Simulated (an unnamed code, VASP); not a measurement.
TlCl: VASP beside the unnamed code

```
Tl Cl
1.0
     3.91768    0.00000    0.00000
     0.00000    3.91768    0.00000
     0.00000    0.00000    3.91768
Tl Cl
1 1
Direct
  0.00000 0.00000 0.00000
  0.50000 0.50000 0.50000
```

Alike in both runs: functional PBE; dispersion D3(BJ); k mesh 8 × 8 × 8; occupations gaussian, width 0.02 eV; no spin polarisation.

The unnamed code relaxed the structure, and its values are those at the end. VASP's run is a single point on that final structure, the one shown.

|  | VASP | unnamed code |
| --- | --- | --- |
| version | VASP 6.6.1 | unnamed code |
| potentials or method | VASP PAW PBE potentials, release 64 (Tl_d, Cl) | scalar-relativistic, plane waves, PAW |
| plane-wave cutoff (eV) | 520 | 420 |
| valence electrons in the cell | 20 | 20 |

VASP gave:

```
gap on the k mesh at the Fermi level (eV) : 2.24
least direct gap on the mesh (eV)         : 2.24
pressure (GPa)                            : -0.1
```

What did the unnamed code give for the same quantities?

gap on the k mesh at the Fermi level (eV): 2.23; least direct gap on the mesh (eV): 2.23; pressure (GPa): 0.0.

The unnamed code warned: «dispersion_switch_in_reach».

Caveats: spin-orbit coupling is left out, which as a rule narrows the gap of such compounds by several tenths of an eV. PBE gaps usually lie below the measured ones, often by a third to a half. A k mesh can miss the band edges.

Cost of the runs:

- unnamed code: 7.2 s of wall time on 1 thread of an Intel Xeon 6975P-C (Granite Rapids), started by `dft run input.yaml --threads 1 --pin off --max-ram 2560MiB --backend cpu --events-out ev --progress --plain --runs-dir out`.

Each time is that of a single run on a shared host, so it is rough. The unnamed code's time covers its whole relaxation, of 8 steps. The unnamed code was a development build.
